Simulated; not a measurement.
# TlBr (Fm-3m): electron localisation function with BLYP

Aim: the electron localisation function of TlBr with BLYP.

Program: an electronic-structure code. These are calculated values, not measurements. Logs are shortened: lines on timing, memory, paths and dates and some standing lists are left out, and cuts for length are marked.

## 1. The cell of the first run

The structure is cubic, space group Fm-3m (No. 225). The conventional cell has a = 7.003 Å, b = 7.003 Å, c = 7.003 Å, α = 90.00°, β = 90.00°, γ = 90.00°. Tl (site symmetry m-3m) is surrounded by 6 Br at 3.50 Å. Br (site symmetry m-3m) has 6 Tl at 3.50 Å as nearest neighbours.

The cell comes from a database or a generator and needn't be the stable form of this composition.

## 2. Electron localisation function, BLYP (volume scaled by 1.15)

The input, input.yaml:

```yaml
crystal:
  lattice:
    - [7.00284448, 0.0, 0.0]
    - [0.0, 7.00284448, 0.0]
    - [0.0, 0.0, 7.00284448]
  atoms:
    - { symbol: Tl, position: [0.0, 0.0, 0.0] }
    - { symbol: Tl, position: [0.0, 0.5, 0.5] }
    - { symbol: Tl, position: [0.5, 0.0, 0.5] }
    - { symbol: Tl, position: [0.5, 0.5, 0.0] }
    - { symbol: Br, position: [0.5, 0.0, 0.0] }
    - { symbol: Br, position: [0.0, 0.5, 0.0] }
    - { symbol: Br, position: [0.0, 0.0, 0.5] }
    - { symbol: Br, position: [0.5, 0.5, 0.5] }
hamiltonian:
  xc: blyp
  pseudopotentials: { kind: paw }
kpoints:
  mp_grid: { grid: [4, 4, 4] }
scf:
  occupations: { method: gaussian, width: 0.1 }
output:
  forces: true
  stress: true
  eigenvalues: true
  write_density: true
  write_potential: true
  elf: true
  volumetric_format: npy
```

Potentials or basis: built-in PAW.

The run is started by

```
$ dft run input.yaml --threads 4 --pin off --max-ram 11264MiB --backend cpu --events-out ev --progress --plain --runs-dir out
```

Output:

```text
Warning: RAYON_NUM_THREADS=4 ignored (pool sized by the plan → 4); use --threads N
Engine: dft, aarch64-unknown-linux-gnu
Pseudopotentials: kind: paw
Pseudopotential: Tl, paw, valence charge 13, recommended cutoff 420 eV (normal), Tl.paw
Pseudopotential: Br, paw, valence charge 7, recommended cutoff 420 eV (normal), Br.paw
Functional definition: BLYP
  parameter beta = 0.0042
  parameter a = 0.04918
  parameter b = 0.132
  parameter c = 0.2533
  parameter d = 0.349
  exchange = b88_x(beta = beta)
  correlation = lyp_c(a = a, b = b, c = c, d = d)
Crystal: 8 atoms, lattice volume = 343.418 Å³
Basis set: ecut = 420 eV, 6667 PW (Γ), exchange–correlation on 96×96×96 points (8 copies of the dense FFT grid, shifted against one another)
Bands: 48, of which v1, the nominal top of the filled ones, is band 40 counted from 1 (39 counted from 0)
Symmetry: 192 space group operations
Space group: Fm-3m (ITA 225), of the structure as read, at distance tolerance 7.0e-5 Å
k-points: 10 of 64
Non-local potential: Tl, projectors of the file, l = 0: 2, l = 1: 2, l = 2: 2, l = 3: 1
Non-local potential: Br, projectors of the file, l = 0: 2, l = 1: 2, l = 2: 2
PAW form: soft (Blöchl's): semilocal exchange-correlation on the pseudo side does not see the compensation charge
PAW frozen core: Tl, regenerated for the run's functional, and the local potential with it (the file was generated under x = pbe(κ = 0.804, μ = 0.2195149727645171), c = pbe(β = 0.06672455060314922))
PAW frozen core: Br, regenerated for the run's functional, and the local potential with it (the file was generated under x = pbe(κ = 0.804, μ = 0.2195149727645171), c = pbe(β = 0.06672455060314922))
PAW one-centre angular grid: Tl, 590 points (default); XC on 64 Gauss nodes
PAW one-centre angular grid: Br, 110 points (default); XC on 64 Gauss nodes
Initial density: superposition of atomic densities (neutral atoms: chi_scale 0, normalization atom), corrected by the library's trained network
Initial wavefunctions: pseudopotential atomic-orbital guess
Functional: x = b88, c = lyp
SCF iter   1: F=—  HF=-57075.425399 eV  |F-HF|=—  |Δ(HF+E_count)|=         —  Δρ=3.87e-3  dr2=4.89e-2  ethr=1.77e-3  ⟨swp⟩=6.6  Hψ=1667  notcnv=0
preconditioner: auto → Resta (q_TF=auto, 2.140 Å⁻¹)  ε∞=3.6  [insulator: Δε(μ)=2.621 eV  Ē_g=11.150 eV  σ=0.100 eV  W_gap=1.00  n_scr=56 (ndim 8)  ℏωp=17.9 eV  f_vac=0.094  D(μ)=0.00/eV (n_scr^D=0)  ε∞_Penn≈3.6]
SCF iter   2: F=—  HF=-57075.403782 eV  |F-HF|=—  |Δ(HF+E_count)|=   2.16e-2  Δρ=1.17e-3  dr2=3.62e-3  ethr=6.11e-5  ⟨swp⟩=2.0  Hψ=950  notcnv=0
SCF iter   3: F=—  HF=-57075.402714 eV  |F-HF|=—  |Δ(HF+E_count)|=   1.07e-3  Δρ=2.53e-4  dr2=2.00e-4  ethr=4.52e-6  ⟨swp⟩=2.2  Hψ=834  notcnv=0
SCF iter   4: F=—  HF=-57075.402686 eV  |F-HF|=—  |Δ(HF+E_count)|=   2.84e-5  Δρ=7.60e-5  dr2=1.63e-5  ethr=2.50e-7  ⟨swp⟩=3.0  Hψ=822  notcnv=0
SCF iter   5: F=—  HF=-57075.402762 eV  |F-HF|=—  |Δ(HF+E_count)|=   7.64e-5  Δρ=2.42e-5  dr2=1.29e-6  ethr=2.04e-8  ⟨swp⟩=2.3  Hψ=827  notcnv=0
SCF iter   6: F=-57075.402763 eV  HF=-57075.402763 eV  |F-HF|=1.18e-9  |Δ(HF+E_count)|=   1.17e-6  Δρ=4.87e-6  dr2=7.09e-8  ethr=1.25e-10  ⟨swp⟩=12.5  Hψ=4177  notcnv=0
SCF 1 converged in 6 iterations: F = -57075.402763 eV  dr2 = 7.09e-8
SCF converged after 6 iterations
Free energy (F): -57075.402763 eV
Harris-Foulkes:  -57075.402763 eV  (|F-HF|=1.18e-9)
Internal energy: -57075.402763 eV  (E = F + TS)
E sigma→0 (E₀):  -57075.402763 eV
Fermi energy:    3.668109 eV
--- Per-component energies (eV) ---
  E_band       = -363.711115
  E_kinetic    = 1852.841506
  E_local      = -5868.950203  (includes V_loc(G=0)·N_el)
  E_nonlocal   = 1549.130293
  E_hartree    = 2088.714306
  E_xc         = -1966.144415
  E_vxc        = -959.645184  (∫ρ·V_xc dr)
  E_paw        = -49804.621914  (= ΣΔE_a)
  E_vpaw       = -1114.526140  (= ΣTr[D̂ρ^β])
  E_aug_tail   = 0.000120  (compensation charges beyond the density's cutoff)
  E_ewald      = -4926.097205
  E_core_change = -0.275252  (= ΣΔE_core)
  E_smearing   = -0.000000  (= −TS)
  E_closure    = 0.000000  (closes the sum)
  Σ components = -57075.402763   (vs F -57075.402763, Δ=0.00e0)
--- Forces (eV/Å), atoms counted from 1 ---
  atom   1  Tl     0.00000000    -0.00000000     0.00000000
  atom   2  Tl     0.00000000     0.00000000     0.00000000
  atom   3  Tl     0.00000000     0.00000000     0.00000000
  atom   4  Tl     0.00000000     0.00000000     0.00000000
  atom   5  Br    -0.00000000    -0.00000000     0.00000000
  atom   6  Br    -0.00000000    -0.00000000    -0.00000000
  atom   7  Br    -0.00000000    -0.00000000     0.00000000
  atom   8  Br     0.00000000    -0.00000000     0.00000000
  max |Σ_I F_I| component: 3.94e-28 eV/Å
--- Stress (GPa, compression-positive) ---
       -0.238393       0.000000      -0.000000
        0.000000      -0.238393       0.000000
       -0.000000       0.000000      -0.238393
  P = ⅓ Tr σ = -0.2384 GPa (-2.384 kbar)
--- Band table (eV; the first three rows and the last of 10) ---
  k-point 0: bands = ["-10.6963", "-10.6191", "-10.6191", "-10.6191", "-7.4342", "-7.4342", "-7.4342", "-7.4250", "-7.4250", "-7.4250", "-7.4161", "-7.4161", "-7.4063", "-7.4063", "-7.4063", "-7.4018", "-7.4018", "-7.4018", "-7.4018", "-7.4018", "-7.4018", "-7.3628", "-7.3628", "-7.3628", "-1.6553", "-1.3879", "-1.3879", "-1.3879", "0.3651", "0.3651", "0.3651", "1.0030", "1.0030", "1.0030", "1.0030", "1.0030", "1.0030", "1.4076", "1.4076", "1.4076", "7.3904", "7.3904", "7.3904", "7.9783", "7.9783", "7.9783", "7.9783", "7.9783"]
  k-point 1: bands = ["-10.6801", "-10.6253", "-10.6140", "-10.6140", "-7.4329", "-7.4297", "-7.4297", "-7.4264", "-7.4218", "-7.4218", "-7.4197", "-7.4147", "-7.4115", "-7.4115", "-7.4077", "-7.4068", "-7.4068", "-7.4054", "-7.4054", "-7.4018", "-7.4018", "-7.3825", "-7.3689", "-7.3689", "-1.7470", "-1.6125", "-1.5349", "-1.5349", "0.4534", "0.4534", "0.9043", "0.9043", "0.9314", "1.0638", "1.0638", "1.3506", "1.3506", "1.4167", "1.4167", "1.6750", "6.8014", "7.0049", "7.1362", "7.1362", "7.3601", "7.3601", "7.5970", "7.5970"]
  k-point 2: bands = ["-10.6478", "-10.6478", "-10.6089", "-10.6089", "-7.4296", "-7.4296", "-7.4185", "-7.4185", "-7.4185", "-7.4185", "-7.4182", "-7.4182", "-7.4138", "-7.4138", "-7.4138", "-7.4138", "-7.4129", "-7.4129", "-7.4112", "-7.4112", "-7.4018", "-7.4018", "-7.3735", "-7.3735", "-1.8027", "-1.8027", "-1.6559", "-1.6559", "0.6737", "0.6737", "0.6737", "0.6737", "1.2091", "1.2091", "1.2091", "1.2091", "1.7360", "1.7360", "1.8642", "1.8642", "6.1691", "6.1691", "6.3804", "6.3804", "7.3637", "7.3637", "7.3637", "7.3637"]
  k-point 9: bands = ["-10.6078", "-10.6078", "-10.6078", "-10.6078", "-7.4332", "-7.4332", "-7.4332", "-7.4332", "-7.4332", "-7.4332", "-7.4332", "-7.4332", "-7.4236", "-7.4236", "-7.4236", "-7.4236", "-7.4062", "-7.4062", "-7.4062", "-7.4062", "-7.4062", "-7.4062", "-7.4062", "-7.4062", "-2.1548", "-2.1548", "-2.1548", "-2.1548", "1.5087", "1.5087", "1.5087", "1.5087", "1.5087", "1.5087", "1.5087", "1.5087", "2.3788", "2.3788", "2.3788", "2.3788", "4.9574", "4.9574", "4.9574", "4.9574", "6.6899", "6.6899", "6.6899", "6.6899"]
```

Run time: 2.8 s. Hardware: 4 threads of Arm Neoverse V2, shared host; peak memory 0.75 GiB.

What came out:

```
Free energy            : -57075.4028 eV
Pressure               : -0.2 GPa
Band gap on the k mesh : 2.58 eV
```

Levels at points of the mesh, in eV from the valence-band top:
```tsv
k point	band 36	band 37	band 38	band 39	band 40	band 41	band 42	band 43	band 44	band 45
(0.00, 0.00, 0.00)	-1.38	-1.38	-0.97	-0.97	-0.97	5.01	5.01	5.01	5.60	5.60
(0.00, 0.00, -0.50)	-1.17	-0.64	-0.64	-0.51	-0.51	3.79	3.79	4.00	4.00	4.98
(0.00, -0.50, -0.50)	-0.89	-0.28	-0.28	-0.28	-0.28	3.19	3.19	3.19	3.19	4.46
(-0.50, -0.50, -0.50)	-0.87	0.00	0.00	0.00	0.00	2.58	2.58	2.58	2.58	4.31
```

Caveat: spin-orbit coupling is left out, which as a rule narrows the gap of such compounds by several tenths of an eV; the PAW data sets come from PBE, with cores solved anew for the run's functional, which leaves a small shift of forces and pressure.
